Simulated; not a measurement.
## Li interstitial in InGa₃N₄

The calculation used DFT PBE, scalar-relativistic, plane waves, PAW. Run with 420 eV cutoff, 3×3×2 k-mesh, shifted by half a step, Gaussian smearing of 0.01 eV, collinear spin.

Host crystal, relaxed:

```xyz
8
Lattice="3.3035 0.0000 0.0000 -1.6518 2.8609 0.0000 0.0000 0.0000 10.8308" Properties=species:S:1:pos:R:3 pbc="T T T"
In    0.0000    0.0000   10.8125
Ga    1.6518    0.9536    2.8072
Ga    1.6518    0.9536    7.9936
Ga    0.0000    0.0000    5.3991
N     1.6518    0.9536    0.8619
N     1.6518    0.9536    6.0229
N     0.0000    0.0000    3.4292
N     0.0000    0.0000    8.6158
```

Supercell of 32 atoms, rows in host cell vectors: 0 2 0; -2 -2 0; 0 0 1. Atoms relax at the host's cell, keeping the symmetry that the supercell leaves at the site. The cell is small, so energies carry finite-size errors of tenths of an eV. The host's Kohn–Sham gap is 0.59 eV.

Defect: Li interstitial, charge 0.

Command:

```bash
dft run input.yaml --threads 4 --pin off --max-ram 10240MiB --backend cpu --events-out ev --progress --plain --runs-dir out
```

The input:

```yaml
crystal:
  lattice:
    - [-3.3035262158, 5.7218752498, 0.0]
    - [-3.3035262158, -5.7218752498, 0.0]
    - [0.0, 0.0, 10.8308181284]
  atoms:
    - { symbol: In, position: [0.0, 0.0, 0.9983060667], spin: 0.143 }
    - { symbol: In, position: [0.5, 0.0, 0.9983060667], spin: 0.143 }
    - { symbol: In, position: [0.0, 0.5, 0.9983060667] }
    - { symbol: In, position: [0.5, 0.5, 0.9983060667] }
    - { symbol: Ga, position: [0.8333333333, 0.1666666667, 0.2591845602] }
    - { symbol: Ga, position: [0.3333333333, 0.1666666667, 0.2591845602] }
    - { symbol: Ga, position: [0.8333333333, 0.6666666667, 0.2591845602] }
    - { symbol: Ga, position: [0.3333333333, 0.6666666667, 0.2591845602] }
    - { symbol: Ga, position: [0.8333333333, 0.1666666667, 0.7380415985] }
    - { symbol: Ga, position: [0.3333333333, 0.1666666667, 0.7380415985], spin: 0.143 }
    - { symbol: Ga, position: [0.8333333333, 0.6666666667, 0.7380415985] }
    - { symbol: Ga, position: [0.3333333333, 0.6666666667, 0.7380415985] }
    - { symbol: Ga, position: [0.0, 0.0, 0.4984914257] }
    - { symbol: Ga, position: [0.5, 0.0, 0.4984914257] }
    - { symbol: Ga, position: [0.0, 0.5, 0.4984914257] }
    - { symbol: Ga, position: [0.5, 0.5, 0.4984914257] }
    - { symbol: "N", position: [0.8333333333, 0.1666666667, 0.0795792185] }
    - { symbol: "N", position: [0.3333333333, 0.1666666667, 0.0795792185] }
    - { symbol: "N", position: [0.8333333333, 0.6666666667, 0.0795792185] }
    - { symbol: "N", position: [0.3333333333, 0.6666666667, 0.0795792185] }
    - { symbol: "N", position: [0.8333333333, 0.1666666667, 0.5560907958] }
    - { symbol: "N", position: [0.3333333333, 0.1666666667, 0.5560907958] }
    - { symbol: "N", position: [0.8333333333, 0.6666666667, 0.5560907958] }
    - { symbol: "N", position: [0.3333333333, 0.6666666667, 0.5560907958] }
    - { symbol: "N", position: [0.0, 0.0, 0.3166178541] }
    - { symbol: "N", position: [0.5, 0.0, 0.3166178541] }
    - { symbol: "N", position: [0.0, 0.5, 0.3166178541] }
    - { symbol: "N", position: [0.5, 0.5, 0.3166178541] }
    - { symbol: "N", position: [0.0, 0.0, 0.7954894804], spin: 0.143 }
    - { symbol: "N", position: [0.5, 0.0, 0.7954894804], spin: 0.143 }
    - { symbol: "N", position: [0.0, 0.5, 0.7954894804], spin: 0.143 }
    - { symbol: "N", position: [0.5, 0.5, 0.7954894804] }
    - { symbol: Li, position: [0.1875, 0.875, 0.8863636364], spin: 0.143 }
  host:
    lattice:
      - [3.3035262158, 0.0, 0.0]
      - [-1.6517631079, 2.8609376249, 0.0]
      - [0.0, 0.0, 10.8308181284]
    atoms:
      - { symbol: In, position: [0.0, 0.0, 0.9983060667] }
      - { symbol: Ga, position: [0.6666666667, 0.3333333333, 0.2591845602] }
      - { symbol: Ga, position: [0.6666666667, 0.3333333333, 0.7380415985] }
      - { symbol: Ga, position: [0.0, 0.0, 0.4984914257] }
      - { symbol: "N", position: [0.6666666667, 0.3333333333, 0.0795792185] }
      - { symbol: "N", position: [0.6666666667, 0.3333333333, 0.5560907958] }
      - { symbol: "N", position: [0.0, 0.0, 0.3166178541] }
      - { symbol: "N", position: [0.0, 0.0, 0.7954894804] }
basis:
  ecutwfc: 420
  xc_grid: 2
kpoints:
  mp_grid: { grid: [3, 3, 2], shift: [0.0, 0.0, 0.5] }
hamiltonian:
  xc: pbe
scf:
  occupations: { method: gaussian, width: 0.01 }
output:
  forces: true
  stress: false
  eigenvalues: true
  populations: true
  charged_corrections: { defect_position: [0.1875, 0.875, 0.88636364] }
  write_density: true
  write_potential: true
  elf: true
  volumetric_format: npy
magnetization:
  spin_polarized: true
relax:
  adjacent_minimum: "off"
  f_tol: 0.025
  max_steps: 45
```

From the output:

```
Warning: RAYON_NUM_THREADS=4 ignored (pool sized by the plan → 4); use --threads N
Crystal: 33 atoms, lattice volume = 409.456 Å³
Basis set: ecut = 420 eV, 8005 PW (Γ), exchange–correlation on 90×90×150 points (8 copies of the dense FFT grid, shifted against one another)
Bands: 180, of which v1, the nominal top of the filled ones, is band 146 counted from 1 (145 counted from 0)
Symmetry: 2 space group operations
Space group: Cm (ITA 8), of the structure as read, at distance tolerance 7.4e-5 Å
k-points: 6 of 18 (time reversal used)
relax step   1: F+E_penalty+E_count = -74141.64924723 eV  Δ(F+E_penalty+E_count) = +0.000e0 eV  max|allowed force component| = 2.546e0 eV/Å  Δτ_max = 0.0000 Å
relax step   2: F+E_penalty+E_count = -74142.50912625 eV  Δ(F+E_penalty+E_count) = -8.599e-1 eV  max|allowed force component| = 1.279e0 eV/Å  Δτ_max = 0.1050 Å
relax step   3: F+E_penalty+E_count = -74142.74497647 eV  Δ(F+E_penalty+E_count) = -2.359e-1 eV  max|allowed force component| = 5.895e-1 eV/Å  Δτ_max = 0.1671 Å
relax step   4: F+E_penalty+E_count = -74142.84053977 eV  Δ(F+E_penalty+E_count) = -9.556e-2 eV  max|allowed force component| = 9.302e-2 eV/Å  Δτ_max = 0.1736 Å
relax step   5: F+E_penalty+E_count = -74142.84352667 eV  Δ(F+E_penalty+E_count) = -2.987e-3 eV  max|allowed force component| = 3.411e-2 eV/Å  Δτ_max = 0.0272 Å
relax step   6: F+E_penalty+E_count = -74142.84385663 eV  Δ(F+E_penalty+E_count) = -3.300e-4 eV  max|allowed force component| = 3.206e-3 eV/Å  Δτ_max = 0.0020 Å
SCF converged after 5 iterations
Free energy (F): -74142.843857 eV
E sigma→0 (E₀):  -74142.843428 eV
Fermi energy:    11.732100 eV
```

The relaxation gained 1.19 eV in 6 steps. Time: 6.4 min on 4 threads of Arm Neoverse V2, on a shared host, peak memory 2 GiB.